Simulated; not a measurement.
**PbSe: frozen-core PAW against all-electron methods**

```
CELL_PARAMETERS angstrom
0.00000 3.06215 3.06215
3.06215 0.00000 3.06215
3.06215 3.06215 0.00000
ATOMIC_POSITIONS crystal
Pb 0.00000 0.00000 0.00000
Se 0.50000 0.50000 0.50000
```

Atom numbers follow the list: Pb1, Se2.

The cell is COD entry 9008695, as deposited and not checked against the literature; nothing was relaxed.

Spin–orbit coupling is left out, though it moves levels of the heavy atoms by tenths of an eV or more.

Levels of theory: DFT, PBE, PAW with the program's default frozen-core files, scalar-relativistic; DFT, PBE, all-electron PAW with datasets made for the crystal, scalar-relativistic; DFT, PBE, all-electron LAPW, scalar-relativistic.

For PAW: a Γ-centred 9×9×9 k mesh, Fermi–Dirac smearing of 0.01 eV, cutoff 420 eV, no spin polarisation. The crystal-made all-electron datasets (AE datasets) take a cutoff of 240 eV at this cell. LAPW targets a basis error of 0.25 meV/atom. The runs share mesh, smearing and spin set-up. Plane-wave (PAW) pressures include the program's estimate of the Pulay term.

Stress and pressure are positive in compression.

Levels count from the top of the valence band.

| quantity | PAW | AE datasets | LAPW |
| --- | --- | --- | --- |
| pressure (GPa) | 2.33 | 2.33 | 2.33 |
| band gap (eV) | 0.291 | 0.290 | 0.290 |
| highest filled level at X (eV) | -3.231 | -3.232 | -3.232 |
| lowest empty level at X (eV) | 3.699 | 3.697 | 3.697 |
| highest filled level at K (eV) | -2.393 | -2.394 | -2.394 |
| lowest empty level at K (eV) | 3.388 | 3.386 | 3.386 |
| highest filled level at Γ (eV) | -1.878 | -1.879 | -1.879 |
| lowest empty level at Γ (eV) | 4.706 | 4.705 | 4.705 |

PAW's pressure differs from the LAPW value by about 0.01 GPa or less.

Timing: 3 timed runs behind this (inputs of 2 atoms) took 5.2 to 51 s of wall time each, on one thread of Intel Xeon 6975P-C (Granite Rapids), where recorded. Some hosts were shared, and the program was a development build.
